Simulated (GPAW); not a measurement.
# ZrTiN2 (P4/mmm) in GPAW: notebook

The runs below take ZrTiN2 through relaxation of cell and atoms, with LDA+U.

Program: GPAW 26.7.0. These are calculated values, not measurements. Logs are shortened: lines on timing, memory, paths and dates and some standing lists are left out, and cuts for length are marked. The log counts tension as positive stress, the text compression.

## Step 1: The crystal as given

The structure is tetragonal, space group P4/mmm (No. 123). Conventional cell: a = 3.159 Å, b = 3.159 Å, c = 4.460 Å, α = 90.00°, β = 90.00°, γ = 90.00°. Zr (site symmetry 4/mmm) has 6 N at 2.23 Å as nearest neighbours. Ti (site symmetry 4/mmm) is surrounded by 6 N at 2.23 Å. N (site symmetry 4/mmm) is surrounded by 2 Ti at 2.23 Å and 4 Zr at 2.23 Å. Around N (site symmetry 4/mmm) lie 2 Zr at 2.23 Å and 4 Ti at 2.23 Å.

The cell comes from a database or a generator and needn't be the stable form of this composition.

## Step 2: Relaxation of cell and atoms, LDA+U

run.py reads:

```python
from ase import Atoms
from ase.filters import FrechetCellFilter
from ase.io import write
from ase.optimize import BFGS
from gpaw import GPAW, PW

atoms = Atoms(['Zr', 'Ti', 'N', 'N'],
              cell=[[3.158743, 0.0, 0.0],
                    [0.0, 3.158743, 0.0],
                    [0.0, 0.0, 4.459663]],
              scaled_positions=[[0.0, 0.0, 0.0],
                                [0.5, 0.5, 0.5],
                                [0.5, 0.5, 0.0],
                                [0.0, 0.0, 0.5]],
              pbc=True)

calc = GPAW(mode=PW(800),
            xc='LDA',
            kpts={'size': (6, 6, 5), 'gamma': True},
            occupations={'name': 'fermi-dirac', 'width': 0.05},
            setups={'Ti': ':d,3.0', 'Zr': ':d,3.0'},
            nbands=33,
            convergence={'density': 1e-05, 'forces': 0.0001},
            maxiter=150,
            txt='gpaw.txt')
atoms.calc = calc
opt = BFGS(FrechetCellFilter(atoms), trajectory='relax.traj', logfile='-')
done = opt.run(fmax=0.02, steps=60)
calc.write('gs.gpw')
write('result.traj', atoms)
print('Converged:', done)
print('Cell:', atoms.cell.cellpar().round(4))
print('Volume:', round(atoms.get_volume(), 4))
print(atoms.get_scaled_positions().round(5))
```

Potentials or basis: the program's PAW data sets (release 1.2.1) made for this functional, pw.

Launch:

```
> OMP_NUM_THREADS=1 python run.py
```

gpaw.txt:

```text
__  _  _
 | _ |_)|_||  |
 |__||  | ||/\| - 26.7.0

Input parameters:
  mode=PW(ecut=800.0),
  convergence={'density': 1e-05, 'forces': 0.0001},
  kpts=MonkhorstPack(size=(6, 6, 5), gamma=True),
  maxiter=150,
  nbands=33,
  occupations=Occupations(name='fermi-dirac', width=0.05),
  setups={'Ti': ':d,3.0', 'Zr': ':d,3.0'},
  xc=XC(name='LDA')

Diagonalizing LCAO Hamiltonian
Converting LCAO to pw mode
   .-------.
  /|       |
 * |       |
 | |  Ti   |
 | |       |
 N .-------.
 |/   N   /
 Zr------*

Atoms  # Å, Bohr magnetons
|   | symbol |        x |        y |        z |    initial magnetic moments |
|---|--------|----------|----------|----------|-----------------------------|
| 0 |     Zr | 0.000000 | 0.000000 | 0.000000 | ( 0.0000,  0.0000,  0.0000) |
| 1 |     Ti | 1.579371 | 1.579371 | 2.229831 | ( 0.0000,  0.0000,  0.0000) |
| 2 |      N | 1.579371 | 1.579371 | 0.000000 | ( 0.0000,  0.0000,  0.0000) |
| 3 |      N | 0.000000 | 0.000000 | 2.229831 | ( 0.0000,  0.0000,  0.0000) |

Unit cell  # Å
| periodic |        x |        y |        z |  lengths |    angles |
|----------|----------|----------|----------|----------|-----------|
|      yes | 3.158743 | 0.000000 | 0.000000 | 3.158743 | 90.000000 |
|      yes | 0.000000 | 3.158743 | 0.000000 | 3.158743 | 90.000000 |
|      yes | 0.000000 | 0.000000 | 4.459663 | 4.459663 | 90.000000 |

Number of symmetries: 16
Symmetry operations  # r_c * U_cc + t_c -> r_c
|    | kind |            matrix            |
|----|------|------------------------------|
|  0 |  E   |  1, 0, 0,  0, 1, 0,  0, 0, 1 |
|  1 |  σ   |  1, 0, 0,  0, 1, 0,  0, 0,-1 |
|  2 |  σ   |  1, 0, 0,  0,-1, 0,  0, 0, 1 |
|  3 |  C2  |  1, 0, 0,  0,-1, 0,  0, 0,-1 |
|  4 |  σ   |  0, 1, 0,  1, 0, 0,  0, 0, 1 |
|  5 |  C2  |  0, 1, 0,  1, 0, 0,  0, 0,-1 |
|  6 |  C4  |  0, 1, 0, -1, 0, 0,  0, 0, 1 |
|  7 |  S4  |  0, 1, 0, -1, 0, 0,  0, 0,-1 |
|  8 |  C4  |  0,-1, 0,  1, 0, 0,  0, 0, 1 |
[... 231 lines left out ...]
No gap
No difference between direct/indirect transitions

Stress tensor  # eV/Ang^3
|        x |        y |        z |
|----------|----------|----------|
| 0.057321 | 0.000000 | 0.000000 |
| 0.000000 | 0.057321 | 0.000000 |
| 0.000000 | 0.000000 | 0.081382 |

Forces  # eV/Ang
|        x |       y |       z |
|----------|---------|---------|
| -0.00000 | 0.00000 | 0.00000 |  # Zr   0
|  0.00000 | 0.00000 | 0.00000 |  # Ti   1
|  0.00000 | 0.00000 | 0.00000 |  # N    2
|  0.00000 | 0.00000 | 0.00000 |  # N    3

Interpolating wave functions to new cell
   .-------.
  /|       |
 * |       |
 | |  Ti   |
 N |       |
 | .-------.
 |/   N   /
 Zr------*

Atoms  # Å, Bohr magnetons
|   | symbol |         x |        y |        z |    initial magnetic moments |
|---|--------|-----------|----------|----------|-----------------------------|
| 0 |     Zr | -0.000000 | 0.000000 | 0.000000 | ( 0.0000,  0.0000,  0.0000) |
| 1 |     Ti |  1.575779 | 1.575779 | 2.222634 | ( 0.0000,  0.0000,  0.0000) |
| 2 |      N |  1.575779 | 1.575779 | 0.000000 | ( 0.0000,  0.0000,  0.0000) |
| 3 |      N |  0.000000 | 0.000000 | 2.222634 | ( 0.0000,  0.0000,  0.0000) |

Unit cell  # Å
| periodic |        x |        y |        z |  lengths |    angles |
|----------|----------|----------|----------|----------|-----------|
|      yes | 3.151558 | 0.000000 | 0.000000 | 3.151558 | 90.000000 |
|      yes | 0.000000 | 3.151558 | 0.000000 | 3.151558 | 90.000000 |
|      yes | 0.000000 | 0.000000 | 4.445267 | 4.445267 | 90.000000 |

Number of symmetries: 16
Symmetry operations  # r_c * U_cc + t_c -> r_c
|    | kind |            matrix            |
|----|------|------------------------------|
|  0 |  E   |  1, 0, 0,  0, 1, 0,  0, 0, 1 |
|  1 |  σ   |  1, 0, 0,  0, 1, 0,  0, 0,-1 |
|  2 |  σ   |  1, 0, 0,  0,-1, 0,  0, 0, 1 |
|  3 |  C2  |  1, 0, 0,  0,-1, 0,  0, 0,-1 |
|  4 |  σ   |  0, 1, 0,  1, 0, 0,  0, 0, 1 |
|  5 |  C2  |  0, 1, 0,  1, 0, 0,  0, 0,-1 |
|  6 |  C4  |  0, 1, 0, -1, 0, 0,  0, 0, 1 |
|  7 |  S4  |  0, 1, 0, -1, 0, 0,  0, 0,-1 |
|  8 |  C4  |  0,-1, 0,  1, 0, 0,  0, 0, 1 |
[... 229 lines left out ...]
No gap
No difference between direct/indirect transitions

Stress tensor  # eV/Ang^3
|        x |        y |        z |
|----------|----------|----------|
| 0.046206 | 0.000000 | 0.000000 |
| 0.000000 | 0.046206 | 0.000000 |
| 0.000000 | 0.000000 | 0.068238 |

Forces  # eV/Ang
|        x |        y |       z |
|----------|----------|---------|
|  0.00000 |  0.00000 | 0.00000 |  # Zr   0
|  0.00000 |  0.00000 | 0.00000 |  # Ti   1
|  0.00000 |  0.00000 | 0.00000 |  # N    2
| -0.00000 | -0.00000 | 0.00000 |  # N    3
[... 8 lines left out ...]
Atoms  # Å, Bohr magnetons
|   | symbol |         x |         y |        z |    initial magnetic moments |
|---|--------|-----------|-----------|----------|-----------------------------|
| 0 |     Zr | -0.000000 | -0.000000 | 0.000000 | ( 0.0000,  0.0000,  0.0000) |
| 1 |     Ti |  1.560231 |  1.560231 | 2.190325 | ( 0.0000,  0.0000,  0.0000) |
| 2 |      N |  1.560231 |  1.560231 | 0.000000 | ( 0.0000,  0.0000,  0.0000) |
| 3 |      N |  0.000000 | -0.000000 | 2.190325 | ( 0.0000,  0.0000,  0.0000) |

Unit cell  # Å
| periodic |        x |        y |         z |  lengths |    angles |
|----------|----------|----------|-----------|----------|-----------|
|      yes | 3.120462 | 0.000000 |  0.000000 | 3.120462 | 90.000000 |
|      yes | 0.000000 | 3.120462 | -0.000000 | 3.120462 | 90.000000 |
|      yes | 0.000000 | 0.000000 |  4.380651 | 4.380651 | 90.000000 |

Number of symmetries: 16
Symmetry operations  # r_c * U_cc + t_c -> r_c
|    | kind |            matrix            |
|----|------|------------------------------|
|  0 |  E   |  1, 0, 0,  0, 1, 0,  0, 0, 1 |
|  1 |  σ   |  1, 0, 0,  0, 1, 0,  0, 0,-1 |
|  2 |  σ   |  1, 0, 0,  0,-1, 0,  0, 0, 1 |
|  3 |  C2  |  1, 0, 0,  0,-1, 0,  0, 0,-1 |
|  4 |  σ   |  0, 1, 0,  1, 0, 0,  0, 0, 1 |
|  5 |  C2  |  0, 1, 0,  1, 0, 0,  0, 0,-1 |
|  6 |  C4  |  0, 1, 0, -1, 0, 0,  0, 0, 1 |
|  7 |  S4  |  0, 1, 0, -1, 0, 0,  0, 0,-1 |
|  8 |  C4  |  0,-1, 0,  1, 0, 0,  0, 0, 1 |
[... 230 lines left out ...]
No gap
No difference between direct/indirect transitions

Stress tensor  # eV/Ang^3
|         x |         y |        z |
|-----------|-----------|----------|
| -0.006626 |  0.000000 | 0.000000 |
|  0.000000 | -0.006626 | 0.000000 |
|  0.000000 |  0.000000 | 0.002262 |

Forces  # eV/Ang
|        x |       y |       z |
|----------|---------|---------|
|  0.00000 | 0.00000 | 0.00000 |  # Zr   0
|  0.00000 | 0.00000 | 0.00000 |  # Ti   1
| -0.00000 | 0.00000 | 0.00000 |  # N    2
|  0.00000 | 0.00000 | 0.00000 |  # N    3
[... 8 lines left out ...]
Atoms  # Å, Bohr magnetons
|   | symbol |         x |         y |        z |    initial magnetic moments |
|---|--------|-----------|-----------|----------|-----------------------------|
| 0 |     Zr | -0.000000 | -0.000000 | 0.000000 | ( 0.0000,  0.0000,  0.0000) |
| 1 |     Ti |  1.561184 |  1.561184 | 2.191344 | ( 0.0000,  0.0000,  0.0000) |
| 2 |      N |  1.561184 |  1.561184 | 0.000000 | ( 0.0000,  0.0000,  0.0000) |
| 3 |      N |  0.000000 |  0.000000 | 2.191344 | ( 0.0000,  0.0000,  0.0000) |

Unit cell  # Å
| periodic |        x |         y |        z |  lengths |    angles |
|----------|----------|-----------|----------|----------|-----------|
|      yes | 3.122368 | -0.000000 | 0.000000 | 3.122368 | 90.000000 |
|      yes | 0.000000 |  3.122368 | 0.000000 | 3.122368 | 90.000000 |
|      yes | 0.000000 |  0.000000 | 4.382689 | 4.382689 | 90.000000 |

Number of symmetries: 16
Symmetry operations  # r_c * U_cc + t_c -> r_c
|    | kind |            matrix            |
|----|------|------------------------------|
|  0 |  E   |  1, 0, 0,  0, 1, 0,  0, 0, 1 |
|  1 |  σ   |  1, 0, 0,  0, 1, 0,  0, 0,-1 |
|  2 |  σ   |  1, 0, 0,  0,-1, 0,  0, 0, 1 |
|  3 |  C2  |  1, 0, 0,  0,-1, 0,  0, 0,-1 |
|  4 |  σ   |  0, 1, 0,  1, 0, 0,  0, 0, 1 |
|  5 |  C2  |  0, 1, 0,  1, 0, 0,  0, 0,-1 |
|  6 |  C4  |  0, 1, 0, -1, 0, 0,  0, 0, 1 |
|  7 |  S4  |  0, 1, 0, -1, 0, 0,  0, 0,-1 |
|  8 |  C4  |  0,-1, 0,  1, 0, 0,  0, 0, 1 |
[... 227 lines left out ...]
No gap
No difference between direct/indirect transitions

Stress tensor  # eV/Ang^3
|         x |         y |        z |
|-----------|-----------|----------|
| -0.003499 |  0.000000 | 0.000000 |
|  0.000000 | -0.003499 | 0.000000 |
|  0.000000 |  0.000000 | 0.004955 |

Forces  # eV/Ang
|        x |       y |       z |
|----------|---------|---------|
|  0.00000 | 0.00000 | 0.00000 |  # Zr   0
| -0.00000 | 0.00000 | 0.00000 |  # Ti   1
|  0.00000 | 0.00000 | 0.00000 |  # N    2
|  0.00000 | 0.00000 | 0.00000 |  # N    3
[... 263 lines left out ...]
No gap
No difference between direct/indirect transitions

Stress tensor  # eV/Ang^3
|         x |         y |         z |
|-----------|-----------|-----------|
| -0.001898 |  0.000000 |  0.000000 |
|  0.000000 | -0.001898 | -0.000000 |
|  0.000000 | -0.000000 |  0.004967 |

Forces  # eV/Ang
|        x |        y |       z |
|----------|----------|---------|
| -0.00000 | -0.00000 | 0.00000 |  # Zr   0
| -0.00000 |  0.00000 | 0.00000 |  # Ti   1
| -0.00000 | -0.00000 | 0.00000 |  # N    2
| -0.00000 |  0.00000 | 0.00000 |  # N    3
[... 263 lines left out ...]
No gap
No difference between direct/indirect transitions

Stress tensor  # eV/Ang^3
|         x |         y |         z |
|-----------|-----------|-----------|
|  0.000473 | -0.000000 |  0.000000 |
| -0.000000 |  0.000473 | -0.000000 |
|  0.000000 | -0.000000 |  0.002593 |

Forces  # eV/Ang
|        x |       y |       z |
|----------|---------|---------|
| -0.00000 | 0.00000 | 0.00000 |  # Zr   0
|  0.00000 | 0.00000 | 0.00000 |  # Ti   1
| -0.00000 | 0.00000 | 0.00000 |  # N    2
| -0.00000 | 0.00000 | 0.00000 |  # N    3
[... 263 lines left out ...]
No gap
No difference between direct/indirect transitions

Stress tensor  # eV/Ang^3
|        x |         y |         z |
|----------|-----------|-----------|
| 0.000450 |  0.000000 |  0.000000 |
| 0.000000 |  0.000450 | -0.000000 |
| 0.000000 | -0.000000 |  0.000649 |

Forces  # eV/Ang
|        x |        y |       z |
|----------|----------|---------|
|  0.00000 | -0.00000 | 0.00000 |  # Zr   0
| -0.00000 |  0.00000 | 0.00000 |  # Ti   1
|  0.00000 |  0.00000 | 0.00000 |  # N    2
|  0.00000 | -0.00000 | 0.00000 |  # N    3

# Writing to gs.gpw (mode='')
```

Wall time 4.6 min (1 thread of Arm Neoverse V2, shared host); peak memory 0.31 GiB.

Results:

```
Free energy                            : -36.8653 eV
Relaxed volume                         : 10.69 Å³/atom
Relaxed cell                           : a = 3.126 Å, b = 3.126 Å, c = 4.376 Å, α = 90.00°, β = 90.00°, γ = 90.00°
Space group after relaxing (to 0.05 Å) : P4/mmm (No. 123)
Energy gained by relaxing              : 13.6 meV/atom
Ionic steps                            : 7
Pressure after relaxing                : -0.1 GPa
Band gap on the k mesh                 : none (metal or under the smearing width)
```

The path:
```tsv
step	energy change (eV)	largest force (eV/Å)	pressure (GPa)	volume (Å³)
1	0.0000	0.0000	-10.47	44.50
2	-0.0198	0.0000	-8.58	44.15
3	-0.0533	0.0000	0.59	42.66
4	-0.0539	0.0000	0.11	42.73
5	-0.0542	0.0000	-0.06	42.75
6	-0.0545	0.0000	-0.19	42.77
7	-0.0546	0.0000	-0.08	42.76
```

Final structure:
```
Zr Ti N
1.0
     3.12588    0.00000    0.00000
     0.00000    3.12588    0.00000
     0.00000    0.00000    4.37604
Zr Ti N
1 1 2
Direct
  0.00000 0.00000 0.00000
  0.50000 0.50000 0.50000
  0.50000 0.50000 0.00000
  0.00000 0.00000 0.50000
```

Levels at points of the mesh, in eV from the Fermi level:
```tsv
k point	band 14	band 15	band 16	band 17	band 18	band 19	band 20	band 21
(0.00, 0.00, 0.00)	-3.35	-2.66	-2.66	-2.53	-0.53	-0.53	-0.35	0.86
(0.50, 0.00, 0.00)	-5.63	-5.00	-4.34	0.58	1.01	1.56	2.49	2.50
(0.50, 0.50, 0.00)	-3.34	-3.34	-3.28	-3.28	-2.87	1.87	2.16	2.39
```

Caveat: the real-space grid changes only in steps as the cell moves; U without spin polarisation on a metal has little footing.

## Step 3: Relaxation of cell and atoms, LDA+U

run.py reads:

```python
from ase.filters import FrechetCellFilter
from ase.io import read, write
from ase.optimize import BFGS
from gpaw import GPAW, PW

atoms = read('POSCAR')

calc = GPAW(mode=PW(800),
            xc='LDA',
            kpts={'size': (6, 6, 5), 'gamma': True},
            occupations={'name': 'fermi-dirac', 'width': 0.05},
            setups={'Ti': ':d,4.0', 'Zr': ':d,4.0'},
            nbands=33,
            convergence={'density': 1e-05, 'forces': 0.0001},
            maxiter=150,
            txt='gpaw.txt')
atoms.calc = calc
opt = BFGS(FrechetCellFilter(atoms), trajectory='relax.traj', logfile='-')
done = opt.run(fmax=0.02, steps=60)
calc.write('gs.gpw')
write('result.traj', atoms)
print('Converged:', done)
print('Cell:', atoms.cell.cellpar().round(4))
print('Volume:', round(atoms.get_volume(), 4))
print(atoms.get_scaled_positions().round(5))
```

POSCAR reads:

```
ZrTiN2
1.0
    3.1587430000      0.0000000000      0.0000000000
    0.0000000000      3.1587430000      0.0000000000
    0.0000000000      0.0000000000      4.4596630000
Zr Ti N
1 1 2
Direct
    0.0000000000      0.0000000000      0.0000000000
    0.5000000000      0.5000000000      0.5000000000
    0.5000000000      0.5000000000      0.0000000000
    0.0000000000      0.0000000000      0.5000000000
```

Potentials or basis: the program's PAW data sets (release 1.2.1) made for this functional, pw.

Launch:

```
> OMP_NUM_THREADS=1 python run.py
```

Run time: 4.3 min. Hardware: 1 thread of Arm Neoverse V2, shared host; peak memory 0.36 GiB.

Results (log left out):

* Free energy: -35.2789 eV
* Relaxed volume: 10.79 Å³/atom
* Relaxed cell: a = 3.136 Å, b = 3.136 Å, c = 4.390 Å, α = 90.00°, β = 90.00°, γ = 90.00°
* Space group after relaxing (to 0.05 Å): P4/mmm (No. 123)
* Energy gained by relaxing: 8.0 meV/atom
* Ionic steps: 7
* Pressure after relaxing: -0.1 GPa
* Band gap on the k mesh: none (metal or under the smearing width)

Step by step:
| step | energy change (eV) | largest force (eV/Å) | pressure (GPa) | volume (Å³) |
| --- | --- | --- | --- | --- |
| 1 | 0.0000 | 0.0000 | -8.04 | 44.50 |
| 2 | -0.0117 | 0.0000 | -6.56 | 44.23 |
| 3 | -0.0310 | 0.0000 | 0.44 | 43.09 |
| 4 | -0.0315 | 0.0000 | 0.15 | 43.13 |
| 5 | -0.0319 | 0.0000 | -0.12 | 43.17 |
| 6 | -0.0321 | 0.0000 | -0.18 | 43.18 |
| 7 | -0.0322 | 0.0000 | -0.07 | 43.17 |

Final structure:
```xyz
4
Lattice="3.1357 0.0000 0.0000 0.0000 3.1357 0.0000 0.0000 0.0000 4.3899" Properties=species:S:1:pos:R:3 pbc="T T T"
Zr    0.0000    0.0000    0.0000
Ti    1.5679    1.5679    2.1950
N     1.5679    1.5679    0.0000
N     0.0000    0.0000    2.1950
```

Levels at points of the mesh, in eV from the Fermi level:
```tsv
k point	band 14	band 15	band 16	band 17	band 18	band 19	band 20	band 21
(0.00, 0.00, 0.00)	-3.29	-2.73	-2.73	-2.60	-0.49	-0.49	-0.28	0.98
(0.50, 0.00, 0.00)	-5.66	-4.98	-4.42	0.58	0.98	1.63	2.53	2.55
(0.50, 0.50, 0.00)	-3.44	-3.44	-3.24	-3.24	-2.97	1.99	2.24	2.49
```

Caveat: the real-space grid changes only in steps as the cell moves; U without spin polarisation on a metal has little footing.
